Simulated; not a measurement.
Runs of the program on Cu3Ge. Symmetry: P-6m2, No. 187, hexagonal system. Conventional cell: a = 2.728 Å, b = 2.728 Å, c = 8.269 Å, α = 90.00°, β = 90.00°, γ = 120.00°. Ge (site symmetry -6m2) has 6 Cu at 2.65 Å and 6 Ge at 2.73 Å as nearest neighbours. Cu (site symmetry 3m) has 9 Cu at 2.55 to 2.73 Å and 3 Ge at 2.65 Å as nearest neighbours. Cu (site symmetry -6m2) has 12 Cu at 2.55 to 2.73 Å as nearest neighbours. The cell comes from a database or a generator and needn't be the stable form of this composition.

```tsv
task	level	cutoff (eV)	basis error allowed	pressure (GPa)	largest force (eV/Å)
band structure	r2SCAN	274	0.002 eV/atom	-4.0	0.02
band structure	LDA	275	0.002 eV/atom	(a)	0.12
single point	PBEsol	297	0.001 eV/atom	-5.6	0.04
band structure	PBEsol	274	0.002 eV/atom	-5.6	0.04
```

Alike in all rows: potentials or basis all-electron LAPW, scalar-relativistic; no spin polarisation; cell as given; k mesh 11 × 11 × 4; smearing fermi-dirac 0.05 eV.

Task: Estimate the missing entries.

Result: (a) -10.1.

Not every run made on this cell is shown here.

Time and hardware: 4 timed runs behind this (inputs of 4 atoms) took 43 s to 1.8 min of wall time each, on 2 threads of Arm Neoverse V2 or Intel Xeon at 2.5 GHz (Skylake/Cascade Lake). The hosts were shared, so the times are rough. The program was a development build.
